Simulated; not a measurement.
Band structure of BiRh

```yaml
crystal:
  lattice:
    - [4.09400, 0.00000, 0.00000]
    - [-2.04700, 3.54551, 0.00000]
    - [0.00000, 0.00000, 5.66300]
  atoms:
    - { symbol: Bi, position: [0.33333, 0.66667, 0.25000] }
    - { symbol: Bi, position: [0.66667, 0.33333, 0.75000] }
    - { symbol: Rh, position: [0.00000, 0.00000, 0.00000] }
    - { symbol: Rh, position: [0.00000, 0.00000, 0.50000] }
```

Atoms are numbered in the order listed.

The geometry is COD entry 9008914, unchecked; take it as a test cell.

Spin–orbit coupling is left out, though it moves levels of the heavy atoms by tenths of an eV or more.

These are results of DFT, PBE, all-electron LAPW, scalar-relativistic, not measurements.

The runs use a Γ-centred 12×12×7 k mesh, Fermi–Dirac smearing of 0.03 eV, basis error target 1 meV/atom, no spin polarisation.

Points in fractions of the reciprocal vectors of this cell: Γ (0, 0, 0), M (0.5, 0, 0), K (0.333, 0.333, 0), A (0, 0, 0.5), L (0.5, 0, 0.5), H (0.333, 0.333, 0.5). The path joins them by straight lines in the order Γ–M–K–Γ–A–L–H–A–L; legs that retrace an earlier one aren't tabulated. Energies are in eV from the Fermi level.

Problem. Metal or insulator at this level of theory?

Solution. No gap opens: metallic or semimetallic.

Problem. Tabulate bands 62 to 67, counted from the lowest band of the run, along the path.

Solution. 
| k (1/Å) | point | band 62 | band 63 | band 64 | band 65 | band 66 | band 67 |
| --- | --- | --- | --- | --- | --- | --- | --- |
| 0.00 | Γ | -1.02 | 1.35 | 1.35 | 1.35 | 3.34 | 3.41 |
| 0.22 |  | -1.01 | 0.20 | 1.02 | 1.24 | 2.71 | 3.52 |
| 0.44 |  | -1.05 | -0.99 | 0.13 | 0.81 | 1.52 | 3.48 |
| 0.66 |  | -1.18 | -0.97 | -0.94 | -0.15 | 0.48 | 3.05 |
| 0.89 | M | -1.64 | -1.20 | -1.00 | -0.96 | 0.07 | 2.88 |
| 1.01 |  | -1.37 | -1.19 | -1.00 | -0.97 | 0.31 | 2.72 |
| 1.14 |  | -1.17 | -1.00 | -1.00 | -0.81 | 0.73 | 2.19 |
| 1.27 |  | -1.13 | -1.04 | -0.99 | -0.16 | 1.06 | 1.38 |
| 1.40 | K | -1.08 | -1.08 | -0.98 | 0.56 | 0.56 | 1.28 |
| 1.65 |  | -1.14 | -1.13 | -1.02 | 0.07 | 1.67 | 1.85 |
| 1.91 |  | -1.13 | -1.00 | -0.26 | 0.72 | 2.46 | 2.65 |
| 2.17 |  | -1.01 | -0.05 | 0.86 | 1.20 | 2.87 | 3.55 |
| 2.42 | Γ | -1.02 | 1.35 | 1.35 | 1.35 | 3.34 | 3.41 |
| 2.56 |  | -1.16 | 1.05 | 1.60 | 1.60 | 2.62 | 3.68 |
| 2.70 |  | -1.46 | 0.44 | 1.44 | 2.16 | 2.16 | 4.25 |
| 2.84 |  | -1.78 | -0.12 | 0.36 | 2.81 | 2.81 | 3.94 |
| 2.98 | A | -2.08 | -0.25 | -0.25 | 3.43 | 3.43 | 3.43 |
| 3.20 |  | -2.06 | 0.06 | 0.06 | 2.44 | 2.44 | 3.07 |
| 3.42 |  | -1.97 | 0.03 | 0.03 | 1.70 | 1.70 | 2.36 |
| 3.64 |  | -1.83 | -0.98 | -0.98 | 1.76 | 1.76 | 2.28 |
| 3.86 | L | -1.75 | -1.51 | -1.51 | 1.52 | 1.52 | 2.60 |
| 3.99 |  | -1.71 | -1.49 | -1.49 | 0.90 | 0.90 | 3.30 |
| 4.12 |  | -1.75 | -1.35 | -1.35 | 0.15 | 0.15 | 4.18 |
| 4.25 |  | -1.89 | -1.12 | -1.12 | -0.37 | -0.37 | 4.72 |
| 4.37 | H | -2.01 | -0.97 | -0.97 | -0.59 | -0.59 | 4.92 |
| 4.63 |  | -1.68 | -1.06 | -1.06 | -0.14 | -0.14 | 4.12 |
| 4.88 |  | -1.91 | 0.16 | 0.16 | 0.48 | 0.48 | 2.96 |
| 5.14 |  | -2.05 | 0.14 | 0.14 | 2.18 | 2.18 | 2.98 |
| 5.40 | A | -2.08 | -0.25 | -0.25 | 3.43 | 3.43 | 3.43 |

The run behind this (4 atoms in its input) took 1.9 min on one thread (processor not recorded). The command was `dft run input.yaml --threads 1 --pin off --max-ram 3072MiB --backend cpu --events-out ev --progress --plain --runs-dir out`. The program was a development build.
